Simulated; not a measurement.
# NbB2 (P6/mmm): notebook

One crystal, NbB2, is run at these levels: LDA; tasks: single point, equation of state.

Program: an electronic-structure code. These are calculated values, not measurements. Logs are shortened: lines on timing, memory, paths and dates and some standing lists are left out, and cuts for length are marked.

### Step 1. Starting point

Symmetry: P6/mmm, No. 191, hexagonal system. The conventional cell has a = 3.086 Å, b = 3.086 Å, c = 3.306 Å, α = 90.00°, β = 90.00°, γ = 120.00°. Nb (site symmetry 6/mmm) has 12 B at 2.43 Å as nearest neighbours. B (site symmetry -6m2) is surrounded by 3 B at 1.78 Å.

### Step 2. Single point, LDA, 8.54 Å³/atom (volume scaled by 0.94)

File input.yaml:

```yaml
crystal:
  lattice:
    - [3.0230027315, 0.0, 0.0]
    - [-1.5115013657, 2.6179971612, 0.0]
    - [0.0, 0.0, 3.2385116754]
  atoms:
    - { symbol: Nb, position: [0.0, 0.0, 0.0] }
    - { symbol: B, position: [0.6666666667, 0.3333333333, 0.5] }
    - { symbol: B, position: [0.3333333333, 0.6666666667, 0.5] }
kpoints:
  mp_grid: { grid: [10, 10, 8] }
scf:
  occupations: { method: fermi_dirac, width: 0.05 }
hamiltonian:
  xc: lda
  pseudopotentials: { kind: all_electron, lapw: { basis_error: 0.002 } }
output:
  forces: true
  stress: true
  eigenvalues: true
```

Potentials or basis: all-electron LAPW, scalar-relativistic.

The run is started by

```console
dft run input.yaml --threads 2 --pin off --max-ram 8192MiB --backend cpu --events-out ev --progress --plain --runs-dir out
```

Log:

```text
Warning: RAYON_NUM_THREADS=2 ignored (pool sized by the plan → 2); use --threads N
LAPW: plane waves up to 8.662 Å⁻¹, error target 2.0e-3 eV per atom; small_component_spin mean_spin; B in spheres of 0.873 Å, 5 of its electrons in bands, Dirac shells []; Nb in spheres of 1.211 Å, 31 of its electrons in bands, Dirac shells [] (how accurate: hamiltonian.pseudopotentials.lapw.basis_error, Limitations)
Engine: dft, x86_64-unknown-linux-gnu
Pseudopotentials: kind: all_electron
Pseudopotential: Nb, LAPW, valence charge 31, lapw/all_electron/scalar/gaussian/Nb, Koelling and Harmon's equation, gaussian nucleus
Pseudopotential: B, LAPW, valence charge 5, lapw/all_electron/scalar/gaussian/B, Koelling and Harmon's equation, gaussian nucleus
Functional definition: SPW92
  exchange = slater_x
  correlation = pw_c
Crystal: 3 atoms, lattice volume = 25.630 Å³
Basis set: ecut = 285.86461002539016 eV, 291 PW (Γ), exchange–correlation at level 2
Bands: 25, of which v1, the nominal top of the filled ones, is band 21 counted from 1 (20 counted from 0)
Symmetry: 24 space group operations
Space group: P6/mmm (ITA 191), of the structure as read, at distance tolerance 2.9e-5 Å
k-points: 70 of 800
Non-local potential: Nb, projectors of the file, none
Non-local potential: B, projectors of the file, none
Initial density: superposition of atomic densities (chi_scale 0.1, normalization cell, long waves kept (reshape's long-wave potential 0.00 eV rms))
Initial wavefunctions: plane waves of lowest kinetic energy (no species holds an atomic orbital)
Functional: x = slater, c = lda
iter 1 solved again at ethr=2.36e-2 eV; its pass at ethr=1.00e-1 eV (dr2=9.68e0 eV) is discarded
SCF iter   1: F=—  HF=-105182.148179 eV  |F-HF|=—  |Δ(HF+E_count)|=         —  Δρ=1.44e-1  dr2=9.68e0  ethr=2.36e-2  ⟨swp⟩=2.0  Hψ=11106  notcnv=0
preconditioner: auto → none  [metal: Δε(μ)=0.019 eV  Ē_g=19.001 eV  σ=0.050 eV  W_gap=0.09  n_scr=8 (ndim 8)  ℏωp=30.2 eV  f_vac=0.000  D(μ)=0.93/eV (n_scr^D=8)  sad-step TF]
SCF iter   2: F=—  HF=-105179.041690 eV  |F-HF|=—  |Δ(HF+E_count)|=    3.11e0  Δρ=5.65e-2  dr2=1.51e0  ethr=2.36e-2  ⟨swp⟩=2.3  Hψ=4607  notcnv=0
iter 3 solved again at ethr=1.62e-4 eV; its pass at ethr=3.69e-3 eV (dr2=6.65e-2 eV) is discarded
SCF iter   3: F=—  HF=-105178.686044 eV  |F-HF|=—  |Δ(HF+E_count)|=   3.56e-1  Δρ=1.41e-2  dr2=6.66e-2  ethr=1.62e-4  ⟨swp⟩=2.0  Hψ=9282  notcnv=0
SCF iter   4: F=—  HF=-105178.646630 eV  |F-HF|=—  |Δ(HF+E_count)|=         —  Δρ=5.26e-3  dr2=4.93e-3  ethr=1.62e-4  ⟨swp⟩=2.9  Hψ=5328  notcnv=0
the basis was enlarged: its passes take 34.9 KiB over the memory plan, 2 of 2 planned eigensolver slots
SCF iter   5: F=—  HF=-105178.637973 eV  |F-HF|=—  |Δ(HF+E_count)|=   8.66e-3  Δρ=1.63e-3  dr2=3.36e-4  ethr=1.20e-5  ⟨swp⟩=2.9  Hψ=5196  notcnv=0
SCF iter   6: F=—  HF=-105178.637822 eV  |F-HF|=—  |Δ(HF+E_count)|=   1.51e-4  Δρ=3.50e-4  dr2=4.17e-5  ethr=8.19e-7  ⟨swp⟩=2.0  Hψ=4951  notcnv=0
SCF iter   7: F=—  HF=-105178.637784 eV  |F-HF|=—  |Δ(HF+E_count)|=   3.79e-5  Δρ=4.97e-5  dr2=9.25e-7  ethr=1.02e-7  ⟨swp⟩=2.1  Hψ=4960  notcnv=0
SCF iter   8: F=-105178.637783 eV  HF=-105178.637783 eV  |F-HF|=1.16e-8  |Δ(HF+E_count)|=   4.80e-7  Δρ=4.74e-6  dr2=8.37e-9  ethr=2.26e-9  ⟨swp⟩=3.0  Hψ=5091  notcnv=0
SCF 1 converged in 8 iterations: F = -105178.637783 eV  dr2 = 8.37e-9
SCF converged after 8 iterations
Free energy (F): -105178.637783 eV
Harris-Foulkes:  -105178.637783 eV  (|F-HF|=1.16e-8)
Internal energy: -105178.628327 eV  (E = F + TS)
E sigma→0 (E₀):  -105178.633055 eV
Entropy (-TS):   -0.009456 eV (-3.152 meV/atom)
Fermi energy:    21.401537 eV
--- Per-component energies (eV) ---
  E_band       = -5039.688942
  E_kinetic    = 108734.799818
  E_xc         = -3343.331763
  E_electrostatic = -210570.096382  (all electrons and nuclei)
  E_smearing   = -0.009456  (= −TS)
  E_closure    = 0.000000  (closes the sum)
  E_atoms      = -105150.137726  (free atoms, spherical and without spin; not in F)
  Σ components = -105178.637783   (vs F -105178.637783, Δ=0.00e0)
  Basis errors (estimates in eV, not in F): energy 9.4e-4 per atom: plane waves 9.2e-4 (5.0e-4 summed), levels above the bands 1.4e-42, relativity 6.7e-9, radial functions 1.9e-5, core shells 4.3e-11; eigenvalues (radial functions only) 4.4e-6; not estimated: angular momenta, meshes, grids; target (lapw.basis_error) 2.0e-3; muffin-tin radii B 0.873 Å, Nb 1.211 Å
--- Forces (eV/Å), atoms counted from 1 ---
  atom   1  Nb     0.00000000     0.00000000     0.00000000
  atom   2  B     -0.00000000     0.00000000     0.00000000
  atom   3  B      0.00000000    -0.00000000    -0.00000000
  max |Σ_I F_I| component: 1.05e-30 eV/Å
--- Stress (GPa, compression-positive) ---
       16.539678      -0.000000      -0.000000
       -0.000000      16.539678      -0.000000
       -0.000000      -0.000000      13.544889
  P = ⅓ Tr σ = 15.5414 GPa (155.414 kbar)
--- Band table (eV; the first three rows and the last of 70) ---
  k-point 0: bands = ["-413.0276", "-321.6626", "-321.6368", "-321.6368", "-171.9093", "-171.9030", "-171.9030", "-171.8840", "-171.8840", "-150.2375", "-150.2187", "-34.0851", "-10.3694", "-9.8093", "-9.8093", "6.8272", "16.7966", "16.8284", "16.8284", "18.2184", "22.8649", "22.8649", "24.8167", "24.8167", "25.9431"]
  k-point 1: bands = ["-413.0276", "-321.6626", "-321.6368", "-321.6368", "-171.9093", "-171.9030", "-171.9030", "-171.8840", "-171.8840", "-150.2376", "-150.2187", "-34.0804", "-10.4423", "-9.8035", "-9.8035", "7.1089", "15.9925", "17.0139", "17.0139", "18.9305", "21.9381", "21.9381", "24.2299", "24.2299", "26.2095"]
  k-point 2: bands = ["-413.0276", "-321.6626", "-321.6368", "-321.6368", "-171.9093", "-171.9030", "-171.9030", "-171.8840", "-171.8840", "-150.2375", "-150.2187", "-34.0690", "-10.6142", "-9.7896", "-9.7896", "7.8737", "14.6149", "17.5637", "17.5637", "20.1626", "20.6791", "20.6791", "22.8603", "22.8603", "26.0135"]
  k-point 69: bands = ["-413.0276", "-321.6626", "-321.6368", "-321.6368", "-171.9093", "-171.9030", "-171.9030", "-171.8840", "-171.8840", "-150.2293", "-150.2269", "-33.9162", "-10.5844", "-10.4974", "-10.3195", "10.4755", "11.4328", "15.1038", "16.8096", "17.0231", "23.8827", "26.2883", "26.3010", "26.9919", "27.7610"]
```

Run time: 4.5 s. Hardware: 2 threads of AMD EPYC 7R13 (Zen 3), shared host; peak memory 0.34 GiB.

What came out:

```yaml
Free_energy: -105178.6378 eV
Pressure: 15.5 GPa
Band_gap_on_the_k_mesh: none (metal or under the smearing width)
```

### Step 3. Single point, LDA, 8.73 Å³/atom (volume scaled by 0.96)

input.yaml: that of step 2 with these lines changed.

```diff
@@ -2,5 +2,5 @@
   lattice:
-    - [3.0230027315, 0.0, 0.0]
-    - [-1.5115013657, 2.6179971612, 0.0]
-    - [0.0, 0.0, 3.2385116754]
+    - [3.0442921846, 0.0, 0.0]
+    - [-1.5221460923, 2.6364343684, 0.0]
+    - [0.0, 0.0, 3.2613188471]
   atoms:
```

Potentials or basis: all-electron LAPW, scalar-relativistic.

The run is started by

```console
dft run input.yaml --threads 2 --pin off --max-ram 8192MiB --backend cpu --events-out ev --progress --plain --runs-dir out
```

Run time: 5.2 s. Hardware: 2 threads of AMD EPYC 7R13 (Zen 3), shared host; peak memory 0.34 GiB.

The run converged. Its results:

```yaml
Free_energy: -105178.6776 eV
Pressure: 8.0 GPa
Band_gap_on_the_k_mesh: none (metal or under the smearing width)
```

### Step 4. Single point, LDA, 8.91 Å³/atom (volume scaled by 0.98)

input.yaml: that of step 3 with these lines changed.

```diff
@@ -2,5 +2,5 @@
   lattice:
-    - [3.0442921846, 0.0, 0.0]
-    - [-1.5221460923, 2.6364343684, 0.0]
-    - [0.0, 0.0, 3.2613188471]
+    - [3.0652879665, 0.0, 0.0]
+    - [-1.5326439833, 2.654617249, 0.0]
+    - [0.0, 0.0, 3.283811412]
   atoms:
```

The run is started by

```console
dft run input.yaml --threads 2 --pin off --max-ram 8192MiB --backend cpu --events-out ev --progress --plain --runs-dir out
```

Run time: 4.9 s. Hardware: 2 threads of AMD EPYC 7R13 (Zen 3), shared host; peak memory 0.32 GiB.

The run converged. Its results:

```yaml
Free_energy: -105178.6928 eV
Pressure: 1.1 GPa
Band_gap_on_the_k_mesh: none (metal or under the smearing width)
```

### Step 5. Single point, LDA, 9.09 Å³/atom

input.yaml: that of step 4 with these lines changed.

```diff
@@ -2,5 +2,5 @@
   lattice:
-    - [3.0652879665, 0.0, 0.0]
-    - [-1.5326439833, 2.654617249, 0.0]
-    - [0.0, 0.0, 3.283811412]
+    - [3.086, 0.0, 0.0]
+    - [-1.543, 2.6725543961, 0.0]
+    - [0.0, 0.0, 3.306]
   atoms:
```

The run is started by

```console
dft run input.yaml --threads 2 --pin off --max-ram 8192MiB --backend cpu --events-out ev --progress --plain --runs-dir out
```

Run time: 5.1 s. Hardware: 2 threads of AMD EPYC 7R13 (Zen 3), shared host; peak memory 0.35 GiB.

The run converged. Its results:

- Free energy: -105178.6858 eV
- Pressure: -5.1 GPa
- Band gap on the k mesh: none (metal or under the smearing width)

### Step 6. Single point, LDA, 9.27 Å³/atom (volume scaled by 1.02)

input.yaml: that of step 5 with these lines changed.

```diff
@@ -2,5 +2,5 @@
   lattice:
-    - [3.086, 0.0, 0.0]
-    - [-1.543, 2.6725543961, 0.0]
-    - [0.0, 0.0, 3.306]
+    - [3.1064376817, 0.0, 0.0]
+    - [-1.5532188409, 2.6902539476, 0.0]
+    - [0.0, 0.0, 3.3278946778]
   atoms:
```

Potentials or basis: all-electron LAPW, scalar-relativistic.

The run is started by

```console
dft run input.yaml --threads 2 --pin off --max-ram 8192MiB --backend cpu --events-out ev --progress --plain --runs-dir out
```

Run time: 4.5 s. Hardware: 2 threads of AMD EPYC 7R13 (Zen 3), shared host; peak memory 0.35 GiB.

The run converged. Its results:

```
Free energy            : -105178.6588 eV
Pressure               : -10.7 GPa
Band gap on the k mesh : none (metal or under the smearing width)
```

### Step 7. Single point, LDA, 9.45 Å³/atom (volume scaled by 1.04)

input.yaml: that of step 6 with these lines changed.

```diff
@@ -2,5 +2,5 @@
   lattice:
-    - [3.1064376817, 0.0, 0.0]
-    - [-1.5532188409, 2.6902539476, 0.0]
-    - [0.0, 0.0, 3.3278946778]
+    - [3.1266099202, 0.0, 0.0]
+    - [-1.5633049601, 2.7077236186, 0.0]
+    - [0.0, 0.0, 3.349504989]
   atoms:
```

The run is started by

```console
dft run input.yaml --threads 2 --pin off --max-ram 8192MiB --backend cpu --events-out ev --progress --plain --runs-dir out
```

It took 4.8 s on 2 threads of AMD EPYC 7R13 (Zen 3), shared host; peak memory 0.34 GiB.

The run converged. Its results:

```yaml
Free_energy: -105178.6137 eV
Pressure: -15.7 GPa
Band_gap_on_the_k_mesh: none (metal or under the smearing width)
```

### Step 8. Single point, LDA, 9.63 Å³/atom (volume scaled by 1.06)

input.yaml: that of step 7 with these lines changed.

```diff
@@ -2,5 +2,5 @@
   lattice:
-    - [3.1266099202, 0.0, 0.0]
-    - [-1.5633049601, 2.7077236186, 0.0]
-    - [0.0, 0.0, 3.349504989]
+    - [3.14652517, 0.0, 0.0]
+    - [-1.573262585, 2.7249707309, 0.0]
+    - [0.0, 0.0, 3.3708399909]
   atoms:
```

The run is started by

```console
dft run input.yaml --threads 2 --pin off --max-ram 8192MiB --backend cpu --events-out ev --progress --plain --runs-dir out
```

Wall time 5.6 s (2 threads of AMD EPYC 7R13 (Zen 3), shared host); peak memory 0.35 GiB.

The run converged. Its results:

- Free energy: -105178.5522 eV
- Pressure: -20.3 GPa
- Band gap on the k mesh: none (metal or under the smearing width)

### Step 9. Equation of state, LDA

Potentials or basis: all-electron LAPW, scalar-relativistic.

No new run: the results of the series are fitted here.

Results:

| Property | Result |
| --- | --- |
| Equilibrium volume | 8.94 Å³/atom |
| Bulk modulus at fixed shape and positions | 315 GPa |
| Pressure derivative of the bulk modulus | 4.0 |

Energy against volume, from the lowest point:
```csv
volume (Å³/atom),energy (meV/atom)
8.543,18.33
8.725,5.08
8.907,0.00
9.089,2.32
9.271,11.32
9.452,26.36
9.634,46.86
```

Caveat: the cell was scaled at fixed shape and fractional positions, which overstates the stiffness of a crystal with free parameters, most of all of layers and chains.
